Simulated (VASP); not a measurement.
Ti3AlC:

```
Ti Al C
1.0
     4.16994    0.00000    0.00000
     0.00000    4.16994    0.00000
     0.00000    0.00000    4.16994
Ti Al C
3 1 1
Direct
  0.00000 0.50000 0.50000
  0.50000 0.00000 0.50000
  0.50000 0.50000 0.00000
  0.00000 0.00000 0.00000
  0.50000 0.50000 0.50000
```

The cell comes from a database or a generator and needn't be the stable form of this composition.

| Item | Value |
| --- | --- |
| Program | VASP 6.6.1 |
| Task | relaxation of cell and atoms |
| Functional | PBE |
| Dispersion | TS |
| Potentials or basis | VASP PAW PBE potentials, release 64 (Ti_sv, Al, C) |
| Cutoff | 600 eV |
| k mesh | 5 × 5 × 5 |
| Occupations | fermi-dirac, width 0.05 eV |
| Spin | no spin polarisation |

At the start: pressure -10.1 GPa; volume 14.50 Å³/atom.

Task: Where does the relaxation end?

Result: Over 4 steps the energy falls by 25.4 meV/atom and the volume is 13.62 Å³/atom (-6.1 %); space group Pm-3m (No. 221, to 0.05 Å).

The path:
```tsv
step	energy change (eV)	largest force (eV/Å)	pressure (GPa)	volume (Å³)
1	0.0000	0.0000	-10.10	72.51
2	0.1131	0.0000	15.55	63.33
3	-0.1272	0.0000	-1.45	68.58
4	-0.1270	0.0000	-0.14	68.09
```

Final structure:
```
CELL_PARAMETERS angstrom
4.08337 0.00000 0.00000
0.00000 4.08337 0.00000
0.00000 0.00000 4.08337
ATOMIC_POSITIONS crystal
Ti 0.00000 0.50000 0.50000
Ti 0.50000 0.00000 0.50000
Ti 0.50000 0.50000 0.00000
Al 0.00000 0.00000 0.00000
C 0.50000 0.50000 0.50000
```

Caveat: atom-pairwise D2, TS and ULG terms overbind metals; pairwise dispersion overbinds metals, which lowers pressure and volume.

The VASP run behind this (5 atoms in its input) took 60 s of wall time on one MPI rank of Intel Xeon 6975P-C (Granite Rapids). Launch command: `mpirun -np 1 vasp_std > vasp.out`. The host was shared, so the time is rough.
